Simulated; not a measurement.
Electron masses and the choice of a transistor channel

Plane-wave DFT, PBEsol, scalar-relativistic PAW potentials, cutoff 420 eV, no spin-orbit coupling; no spin polarisation. Relaxed crystals whose conduction band edge is a single valley at Γ; masses by central differences along the Cartesian axes of the standard setting. A star marks a structure that wasn't matched here to a measured phase, so it may never have been made and needn't be stable; unstarred phases aren't always the most stable ones.

| crystal | gap (eV) | gap kind | m_x | m_y | m_z (mₑ) |
| --- | --- | --- | --- | --- | --- |
| Na₂Te (Fm-3m) | 2.02 | direct | 0.208 | 0.208 | 0.208 |
| AlIn₂N₃ (Cmc2_1)* | 0.95 | direct | 0.121 | 0.124 | 0.124 |
| GaN (P6_3mc) | 1.88 | direct | 0.173 | 0.173 | 0.156 |
| ZnSe (F-43m) | 1.24 | direct | 0.0923 | 0.0923 | 0.0923 |

Problem. Take a film 5 nm thick, normal along z, current along x, at 300 K. Work out the injection velocity, the density-of-states capacitance and the confinement shift.

Solution. For a non-degenerate gas v_T = √(2k_BT/πm_x) = 5.38×10⁶ cm/s ÷ √(m_x/mₑ); one valley with both spins has C_Q = e²√(m_x m_y)/πħ² = 66.9 μF/cm² × √(m_x m_y)/mₑ; hard walls lift the first subband by ħ²π²/(2m_z t²) = 376 meV nm² ÷ (t² m_z/mₑ).
| crystal | v_T (10⁷ cm/s) | C_Q (μF/cm²) | shift (meV) |
| --- | --- | --- | --- |
| Na₂Te (Fm-3m) | 1.18 | 13.9 | 72 |
| AlIn₂N₃ (Cmc2_1)* | 1.55 | 8.2 | 121 |
| GaN (P6_3mc) | 1.29 | 11.6 | 96 |
| ZnSe (F-43m) | 1.77 | 6.2 | 163 |

Problem. With a gate oxide of 1 nm equivalent thickness (3.45 μF/cm²), which gives the most current per gate overdrive in the ballistic limit?

Solution. The gate capacitance is the series value C_G = 1/(1/C_ox + 1/C_Q), and the current goes as C_G v_T: ZnSe (F-43m) 1.00, AlIn₂N₃ (Cmc2_1)* 0.96, GaN (P6_3mc) 0.88, Na₂Te (Fm-3m) 0.83 (relative). For an isotropic mass C_G v_T peaks where C_Q = C_ox, at about 0.05 mₑ. This measure doesn't part those within 10 % of the top value: ZnSe (F-43m), AlIn₂N₃ (Cmc2_1)*. C_Q is the degenerate value and v_T the non-degenerate one; at high drain bias only forward-going states fill, which halves C_Q, while degeneracy raises the velocity, so values within about 10 % of each other aren't ranked. Scattering and the charge centroid are left out, and so are side valleys, which confinement lifts less and can make the lowest. Compounds of alkali metals are ruled out in practice, since their ions drift in the gate field. Semilocal functionals give gaps too small and so, as a rule, masses too light.

Spin-orbit coupling, left out, matters for the members with heavy elements.

Cost: about 10 core-minutes for the runs cited, on Arm Neoverse V1, Arm Neoverse V2, Arm Neoverse N1 (shared hosts).